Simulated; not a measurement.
## Stiffness of Li$_{2}$Se from strained cells

```yaml
crystal:
  lattice:
    - [0.00000, 3.00250, 3.00250]
    - [3.00250, 0.00000, 3.00250]
    - [3.00250, 3.00250, 0.00000]
  atoms:
    - { symbol: Li, position: [0.25000, 0.25000, 0.25000] }
    - { symbol: Li, position: [0.75000, 0.75000, 0.75000] }
    - { symbol: Se, position: [0.00000, 0.00000, 0.00000] }
```

Atom numbers follow the list: Li1, Li2, Se3.

The conventional cell has a = 6.005 Å, b = 6.005 Å, c = 6.005 Å, α = 90.00°, β = 90.00°, γ = 90.00°. Li (atom 1) has 4 Se at 2.60 Å as nearest neighbours. Se (atom 3) has 8 Li at 2.60 Å as nearest neighbours.

The cell comes from COD entry 1011373, which wasn't checked; take it as a given geometry.

The calculation used an electronic-structure code, DFT, LDA, all-electron LAPW, scalar-relativistic.

Settings: a Γ-centred 9×9×9 k mesh, Fermi–Dirac smearing of 0.03 eV, basis error target 1 meV/atom, no spin polarisation.

The unstrained cell is at -2.58 GPa. Large strains and very small stresses are left out. Each strain is applied once, with fractional coordinates held (clamped ions), and σ below is the change of stress, positive in tension. One finite strain gives stress–strain coefficients at this pressure with an error of the order of the strain times third-order constants, a few per cent for each per cent of strain.

Question: With equal xy, yz and zx engineering shear strains of -1 %, the run gives σxy = -0.28 GPa and γxy = 2εxy = -0.0100. Which stiffness follows?

Answer: C44 (clamped ions) = σxy/γxy = 28 GPa.

Question: With equal xy, yz and zx engineering shear strains of +1 %, the run gives σxy = 0.27 GPa and γxy = 2εxy = 0.0100. Which stiffness follows?

Answer: C44 (clamped ions) = σxy/γxy = 27 GPa.

Question: The two estimates of C44 (clamped ions) differ. Why, and which value is best?

Answer: Finite strains add third-order terms, which change sign with the strain; interpolating the two linearly to zero strain gives 27 GPa, the better value.

Cost: 3 timed runs behind this (inputs of 3 atoms) took 6.9 to 12 s of wall time each, on one thread of Arm Neoverse V2 or Intel Xeon 6975P-C (Granite Rapids). Launch command: `dft run input.yaml --threads 1 --pin off --max-ram 4096MiB --backend cpu --events-out ev --progress --plain --runs-dir out`. The hosts were shared, so the times are rough. The program was a development build.
